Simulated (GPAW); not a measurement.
# HgS (Fm-3m) in GPAW: single point with PBE

Aim: the single point of HgS with PBE.

All numbers are computed with GPAW 26.7.0; they aren't measurements. Logs are shortened: lines on timing, memory, paths and dates and some standing lists are left out, and cuts for length are marked. The log counts tension as positive stress, the text compression.

## Step 1: The structure

Symmetry: Fm-3m, No. 225, cubic system. The conventional cell has a = 5.582 Å, b = 5.582 Å, c = 5.582 Å, α = 90.00°, β = 90.00°, γ = 90.00°. Hg (site symmetry m-3m) has 6 S at 2.79 Å as nearest neighbours. S (site symmetry m-3m) has 6 Hg at 2.79 Å as nearest neighbours.

Measurements of this composition are mostly on another form, of space group No. 152.

## Step 2: Single point, PBE

The input, run.py:

```python
from ase.dft.bandgap import bandgap
from ase.io import read, write
from ase.units import GPa
from gpaw import GPAW, PW

atoms = read('HgS.cif')

calc = GPAW(mode=PW(500),
            xc='PBE',
            kpts={'size': (7, 7, 7), 'gamma': True},
            occupations={'name': 'fermi-dirac', 'width': 0.05},
            setups={'S': 'v3'},
            nbands=-9,
            maxiter=120,
            txt='gpaw.txt')
atoms.calc = calc
energy = atoms.get_potential_energy()
forces = atoms.get_forces()
stress = atoms.get_stress()
calc.write('gs.gpw')
write('result.traj', atoms)
print(f'Energy: {energy:.6f} eV')
print('Forces (eV/A):')
print(forces.round(4))
print('Stress (GPa):', (stress / GPa).round(3))
print('Fermi level:', round(calc.get_fermi_level(), 4), 'eV')
print(f'Gap: {bandgap(calc)[0]:.4f} eV, direct: {bandgap(calc, direct=True)[0]:.4f} eV')
```

The input, HgS.cif:

```cif
data_HgS
_cell_length_a 3.94673771
_cell_length_b 3.94673771
_cell_length_c 3.94673771
_cell_angle_alpha 60.00000000
_cell_angle_beta 60.00000000
_cell_angle_gamma 60.00000000
_space_group_name_H-M_alt 'P1'
_space_group_name_Hall 'P 1'
_space_group_IT_number 1
loop_
_space_group_symop_operation_xyz
'x,y,z'
loop_
_atom_site_label
_atom_site_type_symbol
_atom_site_symmetry_multiplicity
_atom_site_Wyckoff_symbol
_atom_site_fract_x
_atom_site_fract_y
_atom_site_fract_z
_atom_site_occupancy
Hg1 Hg 1 a 0.0000000000 0.0000000000 0.0000000000 1
S1 S 1 a 0.5000000000 0.5000000000 0.5000000000 1
```

Potentials or basis: GPAW PAW data sets (gpaw-data 1.2.1), newer versions, pw.

Started as:

```console
> OMP_NUM_THREADS=1 python run.py
```

gpaw.txt:

```text
__  _  _
 | _ |_)|_||  |
 |__||  | ||/\| - 26.7.0

Input parameters:
  mode=PW(ecut=500.0),
  kpts=MonkhorstPack(size=(7, 7, 7), gamma=True),
  maxiter=120,
  nbands=-9,
  occupations=Occupations(name='fermi-dirac', width=0.05),
  setups={'S': 'v3'},
  xc=XC(name='PBE')

Diagonalizing LCAO Hamiltonian
Converting LCAO to pw mode

                   S

       Hg

Atoms  # Å, Bohr magnetons
|   | symbol |        x |        y |        z |    initial magnetic moments |
|---|--------|----------|----------|----------|-----------------------------|
| 0 |     Hg | 0.000000 | 0.000000 | 0.000000 | ( 0.0000,  0.0000,  0.0000) |
| 1 |      S | 3.946738 | 2.278650 | 1.611249 | ( 0.0000,  0.0000,  0.0000) |

Unit cell  # Å
| periodic |        x |        y |        z |  lengths |    angles |
|----------|----------|----------|----------|----------|-----------|
|      yes | 3.946738 | 0.000000 | 0.000000 | 3.946738 | 60.000000 |
|      yes | 1.973369 | 3.417975 | 0.000000 | 3.946738 | 60.000000 |
|      yes | 1.973369 | 1.139325 | 3.222498 | 3.946738 | 60.000000 |

Number of symmetries: 48
Symmetry operations  # r_c * U_cc + t_c -> r_c
|    | kind |            matrix            |
|----|------|------------------------------|
|  0 |  σ   |  1, 0, 0,  1, 0,-1,  1,-1, 0 |
|  1 |  C2  |  1, 0, 0,  1,-1, 0,  1, 0,-1 |
|  2 |  E   |  1, 0, 0,  0, 1, 0,  0, 0, 1 |
|  3 |  σ   |  1, 0, 0,  0, 0, 1,  0, 1, 0 |
|  4 |  C4  |  1, 0,-1,  1, 0, 0,  1,-1, 0 |
|  5 |  S6  |  1, 0,-1,  1,-1, 0,  1, 0, 0 |
|  6 |  σ   |  1, 0,-1,  0, 1,-1,  0, 0,-1 |
|  7 |  C3  |  1, 0,-1,  0, 0,-1,  0, 1,-1 |
|  8 |  S6  |  1,-1, 0,  1, 0, 0,  1, 0,-1 |
|  9 |  C4  |  1,-1, 0,  1, 0,-1,  1, 0, 0 |
| 10 |  C3  |  1,-1, 0,  0,-1, 1,  0,-1, 0 |
| 11 |  σ   |  1,-1, 0,  0,-1, 0,  0,-1, 1 |
| 12 |  σ   |  0, 1, 0,  1, 0, 0,  0, 0, 1 |
| 13 |  C4  |  0, 1, 0,  0, 1,-1, -1, 1, 0 |
| 14 |  C3  |  0, 1, 0,  0, 0, 1,  1, 0, 0 |
| 15 |  S6  |  0, 1, 0, -1, 1, 0,  0, 1,-1 |
| 16 |  C2  |  0, 1,-1,  1, 0,-1,  0, 0,-1 |
| 17 |  σ   |  0, 1,-1,  0, 1, 0, -1, 1, 0 |
| 18 |  S4  |  0, 1,-1,  0, 0,-1,  1, 0,-1 |
| 19 |  C4  |  0, 1,-1, -1, 1, 0,  0, 1, 0 |
| 20 |  C3  |  0, 0, 1,  1, 0, 0,  0, 1, 0 |
| 21 |  σ   |  0, 0, 1,  0, 1, 0,  1, 0, 0 |
| 22 |  S6  |  0, 0, 1,  0,-1, 1, -1, 0, 1 |
| 23 |  C4  |  0, 0, 1, -1, 0, 1,  0,-1, 1 |
| 24 |  S4  |  0, 0,-1,  1, 0,-1,  0, 1,-1 |
| 25 |  C3  |  0, 0,-1,  0, 1,-1,  1, 0,-1 |
| 26 |  C2  |  0, 0,-1,  0,-1, 0, -1, 0, 0 |
| 27 |  S6  |  0, 0,-1, -1, 0, 0,  0,-1, 0 |
| 28 |  S4  |  0,-1, 1,  1,-1, 0,  0,-1, 0 |
| 29 |  C4  |  0,-1, 1,  0, 0, 1, -1, 0, 1 |
| 30 |  C2  |  0,-1, 1,  0,-1, 0,  1,-1, 0 |
| 31 |  σ   |  0,-1, 1, -1, 0, 1,  0, 0, 1 |
| 32 |  C3  |  0,-1, 0,  1,-1, 0,  0,-1, 1 |
| 33 |  S6  |  0,-1, 0,  0, 0,-1, -1, 0, 0 |
| 34 |  S4  |  0,-1, 0,  0,-1, 1,  1,-1, 0 |
| 35 |  C2  |  0,-1, 0, -1, 0, 0,  0, 0,-1 |
| 36 |  C2  | -1, 1, 0,  0, 1, 0,  0, 1,-1 |
| 37 |  S6  | -1, 1, 0,  0, 1,-1,  0, 1, 0 |
| 38 |  S4  | -1, 1, 0, -1, 0, 1, -1, 0, 0 |
| 39 |  C3  | -1, 1, 0, -1, 0, 0, -1, 0, 1 |
| 40 |  S6  | -1, 0, 1,  0, 0, 1,  0,-1, 1 |
| 41 |  C2  | -1, 0, 1,  0,-1, 1,  0, 0, 1 |
| 42 |  C3  | -1, 0, 1, -1, 1, 0, -1, 0, 0 |
| 43 |  S4  | -1, 0, 1, -1, 0, 0, -1, 1, 0 |
| 44 |  C2  | -1, 0, 0,  0, 0,-1,  0,-1, 0 |
| 45 |  i   | -1, 0, 0,  0,-1, 0,  0, 0,-1 |
| 46 |  σ   | -1, 0, 0, -1, 1, 0, -1, 0, 1 |
| 47 |  C2  | -1, 0, 0, -1, 0, 1, -1, 1, 0 |

BZ-sampling:
  Number of BZ points: 343
  Number of IBZ points: 20

  Monkhorst-Pack size: [7, 7, 7]
  Monkhorst-Pack shift: [0, 0, 0]

K-points  # in reciprocal-cell coordinates
|     |                                coordinates |     weight |
|-----|--------------------------------------------|------------|
|   0 | (  0.00000000,   0.00000000,   0.00000000) | 0.00291545 |
|   1 | (  0.14285714,   0.14285714,   0.00000000) | 0.01749271 |
|   2 | (  0.14285714,   0.14285714,   0.14285714) | 0.02332362 |
|   3 | (  0.28571429,   0.14285714,   0.14285714) | 0.03498542 |
|   4 | (  0.28571429,   0.28571429,   0.00000000) | 0.01749271 |
|   5 | (  0.28571429,   0.28571429,   0.14285714) | 0.06997085 |
|   6 | (  0.28571429,   0.28571429,   0.28571429) | 0.02332362 |
|   7 | (  0.42857143,  -0.28571429,  -0.28571429) | 0.03498542 |
|   8 | (  0.42857143,   0.28571429,  -0.42857143) | 0.13994169 |
|   9 | (  0.42857143,   0.28571429,  -0.28571429) | 0.06997085 |
| ... |                                            |            |
|  19 | (  0.42857143,   0.42857143,   0.42857143) | 0.02332362 |

Plane wave coefficients: 1117
Cutoff: 500.0 eV

Spin-components: 1 (collinear spins)
Bands:           21
Projectors:      11
Spin-degeneracy: 2
Datatype:        complex128

Parallelization:
  kpt:    1
  domain: 1
  band:   1

Density:
  Valence electrons: 24.0
  Components: 1
  Grid points: [21 21 21]
  Charge: 0.0  # |e|

Potential:
  Grid points: [21 21 21]

species:
  Hg:
    name:    Mercury
    Z:       80.0
    valence: 18
    core:    62
    charge:  0.0  # [|e|]
    compensation charges:
      type: gauss
      rc: 0.41  # [Å]
      lmax: 2
    cutoffs:
      filter: 2.17  # [Å]
      core: 2.06  # [Å]
    projectors
    | kind |    occ | energy [eV] | rcut [Å] |
    |------|--------|-------------|----------|
    |   6s |  2.000 |      -6.783 |    1.307 |
    |   5p |  6.000 |     -66.572 |    1.291 |
    |   6p |  0.000 |      -1.056 |    1.291 |
    |   5d | 10.000 |      -9.891 |    1.302 |
    |    s |        |      20.429 |    1.307 |
    |    d |        |      17.320 |    1.302 |

    Using partial waves for Hg as LCAO basis

  S:
    name:    Sulfur
    Z:       16.0
    valence: 6
    core:    10
    charge:  0.0  # [|e|]
    compensation charges:
      type: gauss
      rc: 0.26  # [Å]
      lmax: 2
    cutoffs:
      filter: 2.13  # [Å]
      core: 1.67  # [Å]
    projectors
    | kind |    occ | energy [eV] | rcut [Å] |
    |------|--------|-------------|----------|
    |   3s |  2.000 |     -17.256 |    1.217 |
    |   3p |  4.000 |      -7.009 |    0.953 |
    |    s |        |       9.955 |    1.217 |
    |    p |        |      20.203 |    0.953 |
    |    d |        |       0.000 |    0.847 |

    Using partial waves for S as LCAO basis

Reference energy: -544014.299892  # eV

eigensolver:
  PPCG
  Converge bands: occupied
  niter=2

density mixing:
  MSR1-Mixer
  Pratt-step length: 0.05
  Maximum mixing coefficient: 0.75
  Old densities: 10
  SVD Regularization: 0.005
  Good broyden scale: 1.0
  Trust region scale: 1.0
  Backstep threshold: 4.0
  History deletion threshold: 6.0
  Fourier metric: weight=20.0, sigma=0.015

occupation numbers:
  Fermi-Dirac:
    width: 0.0500  # eV

poisson solver:
  ecut: 4000.0  # eV

xc functional:
  name: PBE with 2 nearest neighbor stencil

convergence criteria:
- Maximum [total energy] change in last 3 cyles: 0.0005 eV / valence electron
- Maximum integral of absolute [dens]ity change: 0.0001 electrons / valence electron
- Maximum integral of absolute [eigenst]ate change: 4e-08 eV^2 / valence electron
maximum number of iterations: 120

SCF iterations
|iter     | |      energy | eigst |  dens |
|---------|-|-------------|-------|-------|
|iter:   1| |   -5.323984 | -0.27 |       |
|iter:   2| |   -5.223942 | -2.09 | -1.27 |
|iter:   3| |   -4.970276 | -2.01 | -1.32 |
|iter:   4| |   -4.987689 | -2.71 | -1.84 |
|iter:   5| |   -4.993812 | -3.17 | -2.23 |
|iter:   6| |   -4.994207c| -4.65 | -3.23 |
|iter:   7| |   -4.994277c| -5.09 | -3.74 |
|iter:   8| |   -4.994277c| -7.41c| -4.63c|

Converged in 8 steps
Energy contributions relative to reference atoms: (reference = -544014.299892)

Energy contributions:
  Kinetic:          27.564108
  Coulomb:         -22.490409
  Zero:             -2.235402
  External:          0.000000
  Xc:               -7.828323
  Entropy:          -0.008503
  Spinorbit:         0.000000
  ----------------------------
  Free energy:      -4.998529
  Extrapolated:     -4.994277

dipole moment: (-26.973037, -15.572890, -11.011696)  # |e|*Ang

Fermi level: 5.747
Eigenvalues  # (at kpt = [0.000, 0.000, 0.000])
| band index |      eig [eV] | occ [0-2] |
|------------|---------------|-----------|
|          0 |       -56.971 |     2.000 |
|        ... |               |           |
|          5 |        -0.604 |     2.000 |
|          6 |        -0.604 |     2.000 |
|          7 |        -0.599 |     2.000 |
|          8 |        -0.599 |     2.000 |
|          9 |         4.476 |     2.000 |
|         10 |         4.476 |     2.000 |
[... 8 lines left out ...]
|         19 |        16.655 |     0.000 |
|         20 |        18.212 |     0.000 |

No gap
No difference between direct/indirect transitions

Forces  # eV/Ang
|        x |        y |       z |
|----------|----------|---------|
| -0.00000 |  0.00000 | 0.00000 |  # Hg   0
|  0.00000 | -0.00000 | 0.00000 |  # S    1

Stress tensor  # eV/Ang^3
|         x |         y |         z |
|-----------|-----------|-----------|
|  0.000896 |  0.000000 |  0.000000 |
|  0.000000 |  0.000896 | -0.000000 |
| -0.000000 | -0.000000 |  0.000896 |

# Writing to gs.gpw (mode='')
```

It took 13 s on 1 thread of Intel Xeon Platinum 8259CL at 2.50GHz (Skylake/Cascade Lake), shared host; peak memory 0.15 GiB.

What came out:

| Quantity | Value |
| --- | --- |
| Free energy | -4.9985 eV |
| Pressure | -0.1 GPa |
| Band gap on the k mesh | none (metal or under the smearing width) |

Caveat: the cutoff is short for stress and forces, so pressures can be off by a GPa or more.
